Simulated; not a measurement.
**One structure, 3 elements: BaC2, BaSi2, BaGe2**

Plane-wave DFT with scalar-relativistic PAW potentials, cutoff 420 eV, Γ-centred meshes chosen by cell and gap, Gaussian smearing with energies taken to zero width. Every cell was relaxed (cell and atoms) in a run of its own, within the symmetry of its start. Functional: PBEsol.

All members share space group I4/mmm and the same sites; only the element on one set of sites changes (C, Si, Ge). Members needn't be the stable form of their composition. Energies over the elements, where given, are against the elements' standard states in the same functional (H₂, N₂, O₂ and halogens uncorrected, Hg as a solid). The first member:

Space group I4/mmm (No. 139). a = 4.313 Å, b = 4.313 Å, c = 7.170 Å, α = 90.00°, β = 90.00°, γ = 90.00°
```tsv
atom	site	symmetry	x	y	z
Ba	2a	4/mmm	0.0000	0.0000	0.0000
C	4e	4mm	0.0000	0.0000	0.4120
```

```csv
compound,V (Å³/atom),a (Å),c (Å),gap on mesh (eV),energy over elements (eV/atom)
BaC2,22.23,4.313,7.170,1.37,0.161
BaGe2,31.64,4.665,8.724,0.00,-0.172
```

Problem. Predict the member with Si.

Solution. V (Å³/atom) 31.33, a (Å) 4.658, c (Å) 8.663, gap on mesh (eV) 0.00, energy over elements (eV/atom) 0.120. Interpolating linearly in period between C and Ge would give 26.93 Å³/atom (14.0 % too small), with -0.005 eV/atom over the elements. Over the whole series the volume grows at each step down the group; a gap opens only for C (gaps under about 0.1 eV aren't resolved; a zero can be real, or an error of the semilocal functional, which closes small gaps); binding against the elements strengthens. Ge is hardly larger than Si here (31.64 against 31.33 Å³/atom), as one expects from the filled 3d shell's poor screening.

Spin-orbit coupling is left out, which matters for the bands of heavy elements.

Run times: 7 timed runs behind this took 0.39 to 61 s of wall time each (median 5.3 s), on 1 to 4 threads of Arm Neoverse V1 or Intel Xeon Platinum 8259CL (Skylake/Cascade Lake), where recorded. Launch command of the longest: `dft run input.yaml --threads 1 --pin off --max-ram 2560MiB --backend cpu --events-out ev --progress --plain --runs-dir out`. Some hosts were shared with other jobs. The program was a development build.
